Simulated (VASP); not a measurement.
# Al2Ru (I4/mmm) in VASP: a series of runs

One crystal, Al2Ru, is run at these levels: PBE; tasks: single point.

Program: VASP 6.6.1. These are calculated values, not measurements. Logs are shortened: lines on timing, memory, paths and dates and some standing lists are left out, and cuts for length are marked.

### Step 1. Starting point

The structure is tetragonal, space group I4/mmm (No. 139). The conventional cell has a = 3.121 Å, b = 3.121 Å, c = 8.444 Å, α = 90.00°, β = 90.00°, γ = 90.00°. Ru (site symmetry 4/mmm) is surrounded by 10 Al at 2.58 to 2.88 Å. Al (site symmetry 4mm) has 5 Ru at 2.58 to 2.88 Å and 5 Al at 2.69 Å as nearest neighbours.

The cell comes from a database or a generator and needn't be the stable form of this composition.

### Step 2. Single point, PBE

Input file INCAR:

```
PREC = Accurate
ENCUT = 450
EDIFF = 1E-6
ISMEAR = 1
SIGMA = 0.4
LREAL = F
LASPH = T
NELM = 100
ALGO = Normal
ISIF = 2
LWAVE = F
LCHARG = F
GGA = PE
ADDGRID = F
```

Input file KPOINTS:

```
regular mesh
0
Gamma
  5 5 5
```

Input file POSCAR:

```
Al2Ru
1.0
   -1.5604216200      1.5604216200      4.2218055900
    1.5604216200     -1.5604216200      4.2218055900
    1.5604216200      1.5604216200     -4.2218055900
Ru Al
1 2
Direct
    0.0000000000      0.0000000000      0.0000000000
    0.3407978100      0.3407978100      0.0000000000
    0.6592021900      0.6592021900      0.0000000000
```

Potentials or basis: VASP PAW PBE potentials, release 64 (Ru_pv, Al).

Launch:

```console
> cat potpaw_PBE.64/Ru_pv/POTCAR potpaw_PBE.64/Al/POTCAR > POTCAR
> mpirun -np 1 vasp_std > vasp.out
```

OUTCAR:

```text
PREC = Accurate
   ENCUT = 450
   EDIFF = 1E-6
   ISMEAR = 1
   LREAL = F
   LASPH = T
   NELM = 100
   ISIF = 2
   GGA = PE

 Found     18 irreducible k-points:

 Following reciprocal coordinates:
            Coordinates               Weight
  0.000000  0.000000  0.000000      1.000000
  0.200000  0.000000 -0.000000      8.000000
  0.400000  0.000000 -0.000000      8.000000
  0.200000  0.200000 -0.000000      8.000000
  0.400000  0.200000 -0.000000     16.000000
 -0.400000  0.200000  0.000000     16.000000
   k-points           NKPTS =     18   k-points in BZ     NKDIM =     18   number of bands    NBANDS=     14
   number of dos      NEDOS =    301   number of ions     NIONS =      3
   total plane-waves  NPLWV =  46656
   dimension x,y,z NGX =    36 NGY =   36 NGZ =   36
   dimension x,y,z NGXF=    72 NGYF=   72 NGZF=   72
   ions per type =               1   2
   NGX,Y,Z   is equivalent  to a cutoff of  12.56, 12.56, 12.56 a.u.
   NGXF,Y,Z  is equivalent  to a cutoff of  25.13, 25.13, 25.13 a.u.
 SYSTEM =  unknown system
   PREC   = accura    normal or accurate (medium, high low for compatibility)
   ISTART =      0    job   : 0-new  1-cont  2-samecut
   ICHARG =      2    charge: 1-file 2-atom 10-const
   ISPIN  =      1    spin polarized calculation?
   LNONCOLLINEAR =      F non collinear calculations
   LSORBIT =      F    spin-orbit coupling
   LASPH  =      T    aspherical Exc in radial PAW
   ENCUT  =  450.0 eV  33.07 Ry    5.75 a.u.   8.24  8.24  8.24*2*pi/ulx,y,z
   NELM   =    100;   NELMIN=  2; NELMDL= -5     # of ELM steps
   EDIFF  = 0.1E-05   stopping-criterion for ELM
   LREAL  =      F    real-space projection
   EDIFFG = 0.1E-04   stopping-criterion for IOM
   NSW    =      0    number of steps for IOM
   IBRION =     -1    ionic relax: 0-MD 1-quasi-New 2-CG
   NFREE  =      0    steps in history (QN), initial steepest desc. (CG)
   ISIF   =      2    stress and relaxation
   ISYM   =      2    0-nonsym 1-usesym 2-fastsym
   POTIM  = 0.5000    time-step for ionic-motion
   TEBEG  =    0.0;   TEEND  =   0.0 temperature during run
   PSTRESS=    0.0 pullay stress
   NELECT =      20.0000    total number of electrons
   NUPDOWN=      -1.0000    fix difference up-down
   EMIN   =  10.00;   EMAX   =-10.00  energy-range for DOS
   EFERMI =   0.00;   METHOD = LEGACY
   ISMEAR =     1;   SIGMA  =   0.40  broadening in eV -4-tet -1-fermi 0-gaus
   EFERMI_NEDOS =   21; number of points for ismear=-14 and -15
   IALGO  =     38    algorithm
   IMIX   =      4    mixing-type and parameters
     AMIX     =   0.40;   BMIX     =  1.00
     AMIX_MAG =   1.60;   BMIX_MAG =  1.00
  volume/ion in A,a.u.               =      13.71        92.49
  Fermi-wavevector in a.u.,A,eV,Ry     =   1.287471  2.432967 22.552766  1.657582
  Thomas-Fermi vector in A             =   2.419483
   LORBIT       =      0    0 simple, 1 ext, 2 COOP (PROOUT), +10 PAW based schemes
   GGA     = PE    functional components
   LHFCALC =     F    Hartree Fock is set to
   AEXX    =    0.0000 exact exchange contribution
   IVDW    =     0    specifies the selected vdW correction
   LEPSILON=     F    determine dielectric tensor
   LRPA    =     F    only Hartree local field effects (RPA)
 non-spin polarized calculation
 Methfessel and Paxton  Order N= 1 SIGMA  =   0.40
  energy-cutoff  :      450.00
  volume of cell :       41.12
 maximum number of plane-waves:       915
 NGX is ok and might be reduce to    36
   NGX = 17   NGY = 17   NGZ = 17

 number of electron      19.9999999 magnetization

 Free energy of the ion-electron system (eV)
  ---------------------------------------------------
  ext. energy  EPLUGINS =         0.00000000
  ---------------------------------------------------
  free energy    TOTEN  =       -18.71273312 eV

  energy without entropy =      -18.71804091  energy(sigma->0) =      -18.71450238

 E-fermi :  10.6612     XC(G=0): -11.9203

 val. band max:       10.1339650189   @ k =   0.2000   0.2000   0.2000
 cond. band min:      10.7161088200   @ k =  -0.2000   0.2000   0.0000
 fundamental gap:      0.5821438012
 Fermi energy:        10.6612236109

 k-point     1 :       0.0000    0.0000    0.0000
  band No.  band energies     occupation
      1     -31.9547      2.00000
      2     -31.9547      2.00000
      3     -31.9042      2.00000
      4      -0.3085      2.00000
      5       5.2170      2.00000
      6       6.8718      2.00000
      7       8.6359      2.00000
      8       8.6494      2.00000
      9       8.6494      2.00000
     10       9.7041      2.00369
     11      13.0320     -0.00000
     12      15.2773     -0.00000
     13      16.7724     -0.00000
     14      16.7724     -0.00000

 k-point     2 :       0.2000    0.0000   -0.0000
  band No.  band energies     occupation
      1     -32.0007      2.00000
      2     -31.9506      2.00000
      3     -31.8998      2.00000
      4       0.4279      2.00000
      5       5.4883      2.00000
      6       6.9585      2.00000
      7       7.2498      2.00000
      8       8.8271      2.00000
      9       9.0538      2.00000
     10       9.3043      2.00002
     11      12.8980     -0.00000
     12      13.7019     -0.00000
     13      14.9213     -0.00000
     14      16.5871     -0.00000

 k-point     3 :       0.4000    0.0000   -0.0000
  band No.  band energies     occupation
      1     -32.0746      2.00000
      2     -31.9441      2.00000
      3     -31.8927      2.00000
      4       2.4377      2.00000
      5       4.9437      2.00000
      6       6.2200      2.00000
      7       7.3947      2.00000
      8       8.2284      2.00000
      9       8.2443      2.00000
     10       9.1634      2.00000
     11      11.4109     -0.02349
     12      13.7920     -0.00000
     13      15.3218     -0.00000
     14      17.2763     -0.00000

 k-point     4 :       0.2000    0.2000   -0.0000
  band No.  band energies     occupation
      1     -31.9973      2.00000
      2     -31.9951      2.00000
      3     -31.8957      2.00000
      4       1.2855      2.00000
      5       5.2695      2.00000
      6       7.1232      2.00000
      7       7.7423      2.00000
      8       7.8039      2.00000
      9       8.3335      2.00000
     10       9.5616      2.00071
     11      12.6389     -0.00000
     12      13.3853     -0.00000
     13      15.0627     -0.00000
     14      16.4603     -0.00000

 k-point     5 :       0.4000    0.2000   -0.0000
  band No.  band energies     occupation
      1     -32.0692      2.00000
      2     -31.9888      2.00000
      3     -31.8886      2.00000
      4       3.2261      2.00000
      5       4.9166      2.00000
      6       6.2661      2.00000
      7       7.1787      2.00000
      8       8.0157      2.00000
      9       8.4994      2.00000
     10       9.5000      2.00032
     11      11.2180     -0.06412
     12      13.9025     -0.00000
     13      14.4278     -0.00000
     14      16.1076     -0.00000

 k-point     6 :      -0.4000    0.2000    0.0000
  band No.  band energies     occupation
      1     -32.0693      2.00000
      2     -31.9888      2.00000
      3     -31.8882      2.00000
      4       2.7542      2.00000
      5       5.3452      2.00000
      6       6.4284      2.00000
      7       7.2404      2.00000
      8       7.8247      2.00000
      9       8.6474      2.00000
     10       9.7770      2.00765
     11      12.0030     -0.00002
     12      13.5663     -0.00000
     13      14.3939     -0.00000
     14      15.1148     -0.00000

 [... further k-points ...]

------------------------ aborting loop because EDIFF is reached ----------------------------------------

  FORCE on cell =-STRESS in cart. coord.  units (eV):
  Direction    XX          YY          ZZ          XY          YZ          ZX
  --------------------------------------------------------------------------------------
  -------------------------------------------------------------------------------------
  Total        1.2383876      1.2383876      0.5829742      0.0000000      0.0000000     -0.0000000
  in kB       48.2530814     48.2530814     22.7152617      0.0000000      0.0000000     -0.0000000
  external PRESSURE =      39.7404749 kB  Pullay stress =       0.0000000 kB

 VOLUME and BASIS-vectors are now :
 -----------------------------------------------------------------------------
  energy-cutoff  :      450.00
  volume of cell :       41.12
      direct lattice vectors                 reciprocal lattice vectors
    -1.560421620  1.560421620  4.221805590     0.000000000  0.320426219  0.118432739
     1.560421620 -1.560421620  4.221805590     0.320426219  0.000000000  0.118432739
     1.560421620  1.560421620 -4.221805590     0.320426219  0.320426219  0.000000000

 POSITION                                       TOTAL-FORCE (eV/Angst)
 -----------------------------------------------------------------------------------
      0.00000      0.00000      0.00000        -0.000000     -0.000000     -0.000000
      0.00000      0.00000      2.87756        -0.000000     -0.000000      0.038658
      0.00000      0.00000      5.56605         0.000000      0.000000     -0.038658
 -----------------------------------------------------------------------------------
    total drift:                                0.000000     -0.000000      0.000000

  FREE ENERGIE OF THE ION-ELECTRON SYSTEM (eV)
  ---------------------------------------------------
  free  energy   TOTEN  =       -18.7127331210 eV

  energy  without entropy=      -18.7180409116  energy(sigma->0) =      -18.71450238
```

Wall time 9 s (1 thread of Intel Xeon 6975P-C (Granite Rapids), shared host); peak memory 0.19 GiB.

These settings aren't checked as converged: the numbers below hold their error.

What came out:

```
Free energy            : -18.7127 eV
Pressure               : 4.0 GPa
Largest force          : 0.039 eV/Å
Band gap on the k mesh : none (metal or under the smearing width)
```

Caveat: the k mesh is coarse (spacing up to 0.57 Å⁻¹), so the values aren't converged.

### Step 3. Single point, PBE

Changes to INCAR since step 2:

```diff
@@ -4,3 +4,3 @@
 ISMEAR = 1
-SIGMA = 0.4
+SIGMA = 0.2
 LREAL = F
```

KPOINTS is that of step 2.

POSCAR is that of step 2.

Potentials or basis: VASP PAW PBE potentials, release 64 (Ru_pv, Al).

Launch:

```console
> cat potpaw_PBE.64/Ru_pv/POTCAR potpaw_PBE.64/Al/POTCAR > POTCAR
> mpirun -np 1 vasp_std > vasp.out
```

OUTCAR:

```text
PREC = Accurate
   ENCUT = 450
   EDIFF = 1E-6
   ISMEAR = 1
   LREAL = F
   LASPH = T
   NELM = 100
   ISIF = 2
   GGA = PE

 Found     18 irreducible k-points:

 Following reciprocal coordinates:
            Coordinates               Weight
  0.000000  0.000000  0.000000      1.000000
  0.200000  0.000000 -0.000000      8.000000
  0.400000  0.000000 -0.000000      8.000000
  0.200000  0.200000 -0.000000      8.000000
  0.400000  0.200000 -0.000000     16.000000
 -0.400000  0.200000  0.000000     16.000000
   k-points           NKPTS =     18   k-points in BZ     NKDIM =     18   number of bands    NBANDS=     14
   number of dos      NEDOS =    301   number of ions     NIONS =      3
   total plane-waves  NPLWV =  46656
   dimension x,y,z NGX =    36 NGY =   36 NGZ =   36
   dimension x,y,z NGXF=    72 NGYF=   72 NGZF=   72
   ions per type =               1   2
   NGX,Y,Z   is equivalent  to a cutoff of  12.56, 12.56, 12.56 a.u.
   NGXF,Y,Z  is equivalent  to a cutoff of  25.13, 25.13, 25.13 a.u.
 SYSTEM =  unknown system
   PREC   = accura    normal or accurate (medium, high low for compatibility)
   ISTART =      0    job   : 0-new  1-cont  2-samecut
   ICHARG =      2    charge: 1-file 2-atom 10-const
   ISPIN  =      1    spin polarized calculation?
[... 72 lines left out ...]
      9       8.6473      2.00000
     10       9.6989      2.00000
     11      13.0305     -0.00000
     12      15.2790      0.00000
     13      16.7711      0.00000
     14      16.7712      0.00000
[... 71 lines left out ...]
      1     -32.0751      2.00000
      2     -31.9947      2.00000
      3     -31.8917      2.00000
      4       2.7546      2.00000
      5       5.3448      2.00000
      6       6.4262      2.00000
      7       7.2377      2.00000
      8       7.8224      2.00000
      9       8.6443      2.00000
     10       9.7766      2.00000
     11      11.9995     -0.00000
     12      13.5650     -0.00000
     13      14.3945     -0.00000
     14      15.1145      0.00000

 [... further k-points ...]

------------------------ aborting loop because EDIFF is reached ----------------------------------------

  FORCE on cell =-STRESS in cart. coord.  units (eV):
  Direction    XX          YY          ZZ          XY          YZ          ZX
  --------------------------------------------------------------------------------------
  -------------------------------------------------------------------------------------
  Total        1.2124394      1.2124394      0.6175279      0.0000000      0.0000000      0.0000000
  in kB       47.2420211     47.2420211     24.0616301      0.0000000      0.0000000      0.0000000
  external PRESSURE =      39.5152241 kB  Pullay stress =       0.0000000 kB

 VOLUME and BASIS-vectors are now :
 -----------------------------------------------------------------------------
  energy-cutoff  :      450.00
  volume of cell :       41.12
      direct lattice vectors                 reciprocal lattice vectors
    -1.560421620  1.560421620  4.221805590     0.000000000  0.320426219  0.118432739
     1.560421620 -1.560421620  4.221805590     0.320426219  0.000000000  0.118432739
     1.560421620  1.560421620 -4.221805590     0.320426219  0.320426219  0.000000000

 POSITION                                       TOTAL-FORCE (eV/Angst)
 -----------------------------------------------------------------------------------
      0.00000      0.00000      0.00000         0.000000      0.000000     -0.000000
      0.00000      0.00000      2.87756         0.000000      0.000000      0.022980
      0.00000      0.00000      5.56605        -0.000000     -0.000000     -0.022980
 -----------------------------------------------------------------------------------
    total drift:                                0.000000     -0.000000      0.000000

  FREE ENERGIE OF THE ION-ELECTRON SYSTEM (eV)
  ---------------------------------------------------
  free  energy   TOTEN  =       -18.7120931123 eV

  energy  without entropy=      -18.7094450916  energy(sigma->0) =      -18.71121044
```

It took 8.8 s on 1 thread of Intel Xeon 6975P-C (Granite Rapids), shared host; peak memory 0.2 GiB.

The run converged, but some of its settings lie outside the range that counts as converged, so its numbers aren't taken as properties of the crystal.

What came out:

* Free energy: -18.7121 eV
* Pressure: 4.0 GPa
* Largest force: 0.023 eV/Å
* Band gap on the k mesh: 0.08 eV, indirect (least direct gap 1.10 eV)

Caveat: the k mesh is coarse (spacing up to 0.57 Å⁻¹), so the values aren't converged; an odd mesh through Γ misses points on the zone boundary, where band edges often lie.

### Step 4. Single point, PBE

Changes to INCAR since step 3:

```diff
@@ -4,3 +4,3 @@
 ISMEAR = 1
-SIGMA = 0.2
+SIGMA = 0.05
 LREAL = F
```

KPOINTS is that of step 3.

POSCAR is that of step 3.

Potentials or basis: VASP PAW PBE potentials, release 64 (Ru_pv, Al).

Launch:

```console
> cat potpaw_PBE.64/Ru_pv/POTCAR potpaw_PBE.64/Al/POTCAR > POTCAR
> mpirun -np 1 vasp_std > vasp.out
```

OUTCAR:

```text
PREC = Accurate
   ENCUT = 450
   EDIFF = 1E-6
   ISMEAR = 1
   LREAL = F
   LASPH = T
   NELM = 100
   ISIF = 2
   GGA = PE

 Found     18 irreducible k-points:

 Following reciprocal coordinates:
            Coordinates               Weight
  0.000000  0.000000  0.000000      1.000000
  0.200000  0.000000 -0.000000      8.000000
  0.400000  0.000000 -0.000000      8.000000
  0.200000  0.200000 -0.000000      8.000000
  0.400000  0.200000 -0.000000     16.000000
 -0.400000  0.200000  0.000000     16.000000
   k-points           NKPTS =     18   k-points in BZ     NKDIM =     18   number of bands    NBANDS=     14
   number of dos      NEDOS =    301   number of ions     NIONS =      3
   total plane-waves  NPLWV =  46656
   dimension x,y,z NGX =    36 NGY =   36 NGZ =   36
   dimension x,y,z NGXF=    72 NGYF=   72 NGZF=   72
   ions per type =               1   2
   NGX,Y,Z   is equivalent  to a cutoff of  12.56, 12.56, 12.56 a.u.
   NGXF,Y,Z  is equivalent  to a cutoff of  25.13, 25.13, 25.13 a.u.
 SYSTEM =  unknown system
   PREC   = accura    normal or accurate (medium, high low for compatibility)
   ISTART =      0    job   : 0-new  1-cont  2-samecut
   ICHARG =      2    charge: 1-file 2-atom 10-const
   ISPIN  =      1    spin polarized calculation?
[... 72 lines left out ...]
      9       8.6381      2.00000
     10       9.6729      2.00000
     11      13.0261      0.00000
     12      15.2854      0.00000
     13      16.7648      0.00000
     14      16.7648      0.00000
[... 71 lines left out ...]
      1     -32.1055      2.00000
      2     -32.0252      2.00000
      3     -31.9035      2.00000
      4       2.7568      2.00000
      5       5.3429      2.00000
      6       6.4159      2.00000
      7       7.2250      2.00000
      8       7.8126      2.00000
      9       8.6301      2.00000
     10       9.7754      2.00000
     11      11.9833      0.00000
     12      13.5590      0.00000
     13      14.3977      0.00000
     14      15.1129      0.00000

 [... further k-points ...]

------------------------ aborting loop because EDIFF is reached ----------------------------------------

  FORCE on cell =-STRESS in cart. coord.  units (eV):
  Direction    XX          YY          ZZ          XY          YZ          ZX
  --------------------------------------------------------------------------------------
  -------------------------------------------------------------------------------------
  Total        1.1437357      1.1437357      0.7488294      0.0000000      0.0000000      0.0000000
  in kB       44.5650231     44.5650231     29.1777187      0.0000000      0.0000000      0.0000000
  external PRESSURE =      39.4359217 kB  Pullay stress =       0.0000000 kB

 VOLUME and BASIS-vectors are now :
 -----------------------------------------------------------------------------
  energy-cutoff  :      450.00
  volume of cell :       41.12
      direct lattice vectors                 reciprocal lattice vectors
    -1.560421620  1.560421620  4.221805590     0.000000000  0.320426219  0.118432739
     1.560421620 -1.560421620  4.221805590     0.320426219  0.000000000  0.118432739
     1.560421620  1.560421620 -4.221805590     0.320426219  0.320426219  0.000000000

 POSITION                                       TOTAL-FORCE (eV/Angst)
 -----------------------------------------------------------------------------------
      0.00000      0.00000      0.00000         0.000000      0.000000      0.000000
      0.00000      0.00000      2.87756         0.000000      0.000000     -0.017395
      0.00000      0.00000      5.56605        -0.000000     -0.000000      0.017395
 -----------------------------------------------------------------------------------
    total drift:                                0.000000     -0.000000      0.000000

  FREE ENERGIE OF THE ION-ELECTRON SYSTEM (eV)
  ---------------------------------------------------
  free  energy   TOTEN  =       -18.7106518238 eV

  energy  without entropy=      -18.7104578629  energy(sigma->0) =      -18.71058717
```

stdout:

```text
POSCAR found type information on POSCAR RuAl
 POSCAR found :  2 types and       3 ions
 scaLAPACK will be used
 LDA part: xc-table for (Slater+PW92), standard interpolation
 POSCAR, INCAR and KPOINTS ok, starting setup
 FFT: planning ... GRIDC
 FFT: planning ... GRID_SOFT
 FFT: planning ... GRID
 WAVECAR not read
 entering main loop
```

It took 9.7 s on 1 thread of Intel Xeon 6975P-C (Granite Rapids), shared host; peak memory 0.19 GiB.

The run converged, but some of its settings lie outside the range that counts as converged, so its numbers aren't taken as properties of the crystal.

Results:

| Property | Result |
| --- | --- |
| Free energy | -18.7107 eV |
| Pressure | 3.9 GPa |
| Largest force | 0.017 eV/Å |
| Band gap on the k mesh | 0.05 eV, indirect (least direct gap 1.08 eV) |

Caveat: the k mesh is coarse (spacing up to 0.57 Å⁻¹), so the values aren't converged; an odd mesh through Γ misses points on the zone boundary, where band edges often lie.
